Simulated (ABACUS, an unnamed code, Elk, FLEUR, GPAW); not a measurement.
**Nb: energy against volume and a worked fit**

Symmetry: Im-3m, No. 229, cubic system. Conventional cell: a = 3.328 Å, b = 3.328 Å, c = 3.328 Å, α = 90.00°, β = 90.00°, γ = 90.00°. Around Nb (site symmetry m-3m) lie 8 Nb at 2.88 Å.

The cell was scaled at fixed shape and fractions and run with GPAW, GPAW PAW data sets (gpaw-data 1.2.1), cutoff 600 eV; PBE, k mesh 11 × 11 × 11 on the cell of 1 atom, fermi-dirac occupations of 0.05 eV, no spin polarisation, no spin-orbit coupling. Energies are those that the program minimises, any entropy of the smearing included. For a metal such a mesh isn't converged to the digits shown.

```csv
V (Å³/atom),energy over the lowest row (meV/atom)
17.3224,20.73
17.6910,5.89
18.0595,0.00
18.4281,?
18.7967,12.10
19.1652,28.76
19.5338,51.64
```

Fit the third-order Birch-Murnaghan form, give V0, B0 and B′, and predict the energy left open.

With y = (V0/V)^(2/3), E = E0 + (9 V0 B0/16) [(y - 1)³ B′ + (y - 1)² (6 - 4y)]. Least squares through the rows shown give V0 = 18.1351 Å³/atom, E0 = -0.17 meV, B0 = 171.9 GPa (1 eV/Å³ = 160.218 GPa) and B′ = 3.43, with a largest miss of 0.01 meV. At V = 18.4281 the form with these constants gives 2.31 meV; the run gave 2.30 meV an atom. Other set-ups at this level, from all their volumes (Å³/atom, GPa): ABACUS, PseudoDojo NC SR 0.4.1 PBE standard, plane waves: V0 18.237, B0 171.2; the unnamed code, unnamed-code PAW (earlier soft set): V0 18.209, B0 171.4; Elk, all-electron APW+lo, large basis: V0 18.213, B0 171.5; FLEUR, all-electron, FLAPW: V0 18.211, B0 171.4. Measured volume: 17.98 Å³/atom at 291.15 K (a printed reference work), so the fit lies +0.9 % from it. The runs are for a static lattice.

Wall times, where recorded: PBE equation of state in the unnamed code, 5.6 s on one thread. The times give a sense of scale. The hosts were shared, and the unnamed code was a development build.
